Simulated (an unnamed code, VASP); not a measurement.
One calculation of KNbO3, two programs

The input INCAR:

```
PREC = Accurate
ENCUT = 520
EDIFF = 1E-7
ISMEAR = -1
SIGMA = 0.05
LREAL = F
LASPH = T
NELM = 80
ALGO = Normal
ISIF = 2
LWAVE = F
LCHARG = F
GGA = PE
NBANDS = 28
```

KPOINTS

```
regular mesh
0
Gamma
  7 7 7
```

The input POSCAR:

```
KNbO3
1.0
    3.9960000000      0.0000000000      0.0000000000
    0.0000000000      3.9960000000      0.0000000000
    0.0000000000      0.0000000000      4.0630000000
Nb K O
1 1 3
Direct
    0.5081630000      0.4908130000      0.4880280000
   -0.0203830000     -0.0054970000      0.0128290000
   -0.0013110000      0.4996860000      0.5408660000
    0.4968310000      0.0063390000      0.5330200000
    0.5010320000      0.4964020000      0.0478820000
```

input.yaml

```yaml
crystal:
  lattice:
    - [3.996, 0.0, 0.0]
    - [0.0, 3.996, 0.0]
    - [0.0, 0.0, 4.063]
  atoms:
    - { symbol: Nb, position: [0.508163, 0.490813, 0.488028] }
    - { symbol: K, position: [-0.020383, -0.005497, 0.012829] }
    - { symbol: O, position: [-0.001311, 0.499686, 0.540866] }
    - { symbol: O, position: [0.496831, 0.006339, 0.53302] }
    - { symbol: O, position: [0.501032, 0.496402, 0.047882] }
hamiltonian:
  xc: pbe
  pseudopotentials: { kind: paw }
kpoints:
  mp_grid: { grid: [7, 7, 7] }
scf:
  occupations: { method: fermi_dirac, width: 0.05 }
output:
  forces: true
  stress: true
  eigenvalues: true
  write_density: true
  write_potential: true
  elf: true
  volumetric_format: npy
```

Change from the starting cell: atoms moved at random, drawn with an rms of 0.05 Å.

Alike in both runs: task single point; functional PBE; k mesh 7 × 7 × 7; occupations fermi-dirac, width 0.05 eV; no spin polarisation.

|  | VASP | unnamed code |
| --- | --- | --- |
| version | VASP 6.6.1 | unnamed code |
| potentials or method | VASP PAW PBE potentials, release 64 (Nb_sv, K_sv, O) | unnamed-code PAW |
| plane-wave cutoff (eV) | 520 | 420 |
| valence electrons in the cell | 40 | 40 |

```tsv
	VASP	unnamed code	unnamed code less VASP
gap on the k mesh at the Fermi level (eV)	1.82	1.84	+0.020
least direct gap on the mesh (eV)	2.60	2.62	+0.015
pressure (GPa)	6.2	6.2	+0.07
largest component of the traceless stress (GPa)	5.98	5.89	-0.090
rms of the force components (eV/Å)	0.550	0.535	-0.0153
```

Atom by atom the forces differ by 0.016 eV/Å (rms over components).

Caveats: an odd mesh through Γ misses points on the zone boundary, where band edges often lie (VASP); odd divisions of the mesh miss points on the zone boundary, where band edges often lie, so the gap on the mesh can be too wide (unnamed code); the pressure holds a Pulay correction of +0.5 GPa for the finite cutoff (unnamed code).

Cost of the runs:

|  | VASP | unnamed code |
| --- | --- | --- |
| wall time | not given | 19 s |
| run on | 1 core | 2 threads |
| processor | Intel Xeon 6975P-C (Granite Rapids) | Arm Neoverse V1 |
| launch command | `mpirun -np 1 vasp_std > vasp.out` | `dft run input.yaml --threads 2 --pin off --max-ram 5120MiB --backend cpu --events-out ev --progress --plain --runs-dir out` |

Each time is that of a single run on a shared host, so it is rough. A run may also have computed things that aren't shown. The unnamed code was a development build. These times show the scale of the cost.
